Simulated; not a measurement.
**VS2 (P-3m1): equation of state**

An exercise on one series of results from a longer session: the logs are not shown, and one member is left open.

Method: DFT PBE+U (U_eff = 3.2 eV on V 3d), scalar-relativistic, plane waves, PAW.

These runs use a low cutoff (300 eV) and a coarse mesh on purpose, to show what cheap settings give: their numbers aren't properties of the material.

The runs add the D3(BJ) dispersion term to the functional named.

### The structure to begin with

The structure is trigonal, space group P-3m1 (No. 164). Conventional cell: a = 3.319 Å, b = 3.319 Å, c = 5.450 Å, α = 90.00°, β = 90.00°, γ = 120.00°. V (site symmetry -3m) has 6 S at 2.38 Å as nearest neighbours. Around S (site symmetry 3m) lie 3 V at 2.38 Å.

Coordinates:

```cif
data_structure
_symmetry_space_group_name_H-M 'P 1'
_symmetry_Int_Tables_number 1
_cell_length_a 3.3191
_cell_length_b 3.3191
_cell_length_c 5.4496
_cell_angle_alpha 90.000
_cell_angle_beta 90.000
_cell_angle_gamma 120.000
_cell_volume 51.99
loop_
_atom_site_label
_atom_site_type_symbol
_atom_site_fract_x
_atom_site_fract_y
_atom_site_fract_z
_atom_site_occupancy
V1 V 0.00000 0.00000 0.00000 1
S1 S 0.66667 0.33333 0.74160 1
S2 S 0.33333 0.66667 0.25840 1
```

This cell comes from an earlier session at PBE+U (U_eff = 3.2 eV on V 3d): 17.331 Å³/atom at -0.02 GPa, on a 6×6×4 mesh.

Volume factors to run: 0.980, 1.020, 0.960, 1.040.

The first run:

File input.yaml:

```yaml
crystal:
  lattice:
    - [3.2968208087, 0.0, 0.0]
    - [-1.6484104043, 2.855130572, 0.0]
    - [0.0, 0.0, 5.4130251758]
  atoms:
    - { symbol: V, position: [0.0, 0.0, 0.0], spin: 1.38 }
    - { symbol: S, position: [0.6666666667, 0.3333333333, 0.7416018257] }
    - { symbol: S, position: [0.3333333333, 0.6666666667, 0.2583981743] }
basis:
  ecutwfc: 300
  ecutrho_ratio: 4
kpoints:
  mp_grid: { grid: [6, 6, 4] }
hamiltonian:
  xc: pbe
  hubbard:
    sites:
      - { species: V, l: d, u_eff: 3.25, starting_ns: start.occupation_matrices }
    ns_hold: { iters: 6 }
  dispersion: d3bj
scf:
  occupations: { method: gaussian, width: 0.05 }
  lower_state_search: "off"
output:
  forces: true
  stress: true
  eigenvalues: true
  populations: true
magnetization:
  spin_polarized: true
relax:
  f_tol: 0.01
  max_steps: 40
  cell: { stress_tol: 0.1, fix: [volume] }
```

start.occupation_matrices holds the open shells' occupation matrices from the neighbouring geometry.

Run with:

```
dft run input.yaml --threads 2 --pin off --max-ram 5120MiB --backend cpu --events-out ev --progress --plain --runs-dir out
```

Steps of the session up to this table: Scaling the volume by 0.980; Scaling the volume by 1.020; At 0.960 of the relaxed volume; Scaling the volume by 1.040.

One table of the session follows, with a row left open; its other results are not shown here.

It belongs to the step «Energy and pressure against volume». 

```
volume (Å³/atom)  energy (meV/atom)  pressure (GPa)
          16.637               5.96            1.69
          16.984               1.81            0.90
          17.331               0.00           -0.02
          17.677                  ?               ?
          18.024               2.00           -0.98
```

**Question.** Estimate the row for volume (Å³/atom) = 17.677.

Worked estimate for «energy (meV/atom)». A straight line through the neighbours (17.331, 0.00) and (18.024, 2.00) gives 0.00 + (2.00 − 0.00) × (17.677 − 17.331) / (18.024 − 17.331) = 1.00; a parabola fitted to 3 rows on both sides gives 0.06.

The run gave: energy (meV/atom): 0.36; pressure (GPa): -0.48. In «energy (meV/atom)» the line misses by +0.64 and the parabola by -0.30.

Caveats from the session: Warnings in the runs' records: filled band counts differ across k points, cutoff below recommended, stability check not made.

Run times: 5 of the runs behind this (inputs of 3 atoms) took 67 s to 3.2 min of wall time each (median 88 s), on 2 threads of Intel Xeon at 2.5 GHz (Skylake/Cascade Lake). The hosts were shared, so the times are rough. The program was a development build.
